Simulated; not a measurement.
How much do the gradients of BaH₂ depend on the method?

Cell: a structure deposited in the COD, its atoms then relaxed with PBE in this cell.

Space group Pnma (No. 62); a = 6.7920, b = 4.1680, c = 7.8580 Å.

| site | Wyckoff | site symmetry | x | y | z |
| --- | --- | --- | --- | --- | --- |
| Ba | 4c | .m. | 0.2606 | 0.2500 | 0.8882 |
| H5 | 4c | .m. | 0.0279 | 0.2500 | 0.1812 |
| H9 | 4c | .m. | 0.6459 | 0.2500 | 0.9282 |

One atom of each set is listed.

First run. The numbers come from a DFT calculation (PBE, plane waves and PAW, scalar-relativistic, 420 eV cutoff, Γ-centred 4×7×4 k-points, Fermi–Dirac smearing 0.02 eV).

| site | V_zz (10²¹ V/m²) | η |
| --- | --- | --- |
| Ba | 5.16 | 0.81 |
| H5 | -0.026 | 0.38 |
| H9 | 0.056 | 0.56 |

Second run. The same atoms and settings, except that the gradients are read without the response of the frozen cores to their surroundings (frozen_core: stored), which the first run includes.

Task: Given the first result, estimate the second.

Result: 

| site | V_zz | η | change of V_zz |
| --- | --- | --- | --- |
| Ba | 5.01 | 0.80 | -0.15 |
| H5 | -0.026 | 0.38 | 0.00 |
| H9 | 0.056 | 0.56 | 0.00 |

The largest change of V_zz is on Ba, from 5.16 to 5.01. In per cent, |V_zz| changes by -3 on Ba (all sites that start above 0.5).

Without spin–orbit coupling (the program notes it for Ba) the gradients can shift by some per cent, and by up to a factor of two, as the program warns.

Of two timed runs behind this (inputs of 12 atoms), the shorter took 41 s of wall time and the longer 1.9 min, on one thread of Arm Neoverse N1. Launch command: `dft run input.yaml --threads 1 --pin off --max-ram 2560MiB --backend cpu --events-out ev --progress --plain --runs-dir out`. The hosts were shared, and the program was a development build.
